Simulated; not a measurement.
**Sensitivity of the gradients in LiV3O4F8 to the input**

Cell: a Materials Project structure (computed, not necessarily an observed phase), taken as it stands.

```
CELL_PARAMETERS angstrom
5.43990 0.00000 0.00000
-0.28330 5.83174 0.00000
-1.64444 -1.67436 6.57293
ATOMIC_POSITIONS crystal
Li 0.20767 0.45517 0.61996
V 0.61811 0.17058 0.33850
V 0.30748 0.63824 0.16247
V 0.98055 0.01537 0.97104
O 0.83399 0.06473 0.20298
O 0.53465 0.40081 0.23347
O 0.31111 0.95193 0.15102
O 0.09596 0.29561 0.01714
F 0.96420 0.67280 0.01176
F 0.86635 0.30921 0.57193
F 0.66368 0.98865 0.82115
F 0.59534 0.80718 0.37521
F 0.39450 0.21272 0.51011
F 0.39262 0.56646 0.91958
F 0.15827 0.60527 0.36193
F 0.09237 0.88444 0.75201
```

Atoms are numbered from 1 in the order listed; like atoms form one site, named after its first atom.

Reference run. Computed with an electronic-structure code: DFT, PBE, plane waves and PAW, scalar-relativistic, 420 eV cutoff, Γ-centred 4×4×3 k-points, Fermi–Dirac smearing 0.02 eV.

Problem. The input is changed as follows: `basis.ecutrho_ratio`: not typed → 2; `scf.max_iter`: not typed → 100. What happens to V_zz (10²¹ V/m²) and η?

Solution. 

```tsv
site	atom	V_zz reference	η reference	V_zz changed	η changed
V3	3	5.76	0.64	5.79	0.63
V4	4	-3.88	0.93	-3.86	0.93
O5	5	-3.93	0.43	-3.83	0.45
O6	6	4.84	0.90	4.74	0.88
O7	7	3.95	0.63	3.83	0.63
O8	8	2.59	0.26	2.57	0.25
F9	9	10.34	0.73	9.72	0.73
F10	10	9.59	0.39	9.04	0.38
F12	12	11.46	0.37	10.76	0.37
F13	13	7.64	0.25	7.19	0.25
F14	14	9.54	0.63	9.00	0.63
F15	15	9.27	0.20	8.73	0.21
```

The largest change of V_zz is on F12, from 11.46 to 10.76. In per cent, |V_zz| changes by 0 on V, -3 to -1 on O, -6 on F (all sites that start above 0.5). The table leaves out 4 of the 16 sites, with |V_zz| up to 7.80; their tensors move by 0.45 at most along any direction. The statements above cover all sites. SCF iterations: 14 and 14. New warnings: cutoff below recommended. The changed input holds a density cutoff far too low, so its numbers aren't properties of the crystal.

On the reference run: The largest force is 1.2 eV/Å, so the atoms aren't at the calculated equilibrium and relaxing them would move these values. With these PAW files V_zz is typically within 2 to 3 % of all-electron values, but misses above 10 % occur on Li.

Of two timed runs behind this (inputs of 16 atoms), the shorter needed 57 s of wall time and the longer 59 s, on one thread of Intel Xeon Platinum 8488C (Sapphire Rapids). Launch command: `dft run input.yaml --threads 1 --pin off --max-ram 2560MiB --backend cpu --events-out ev --progress --plain --runs-dir out`. The hosts were shared, and the program was a development build.
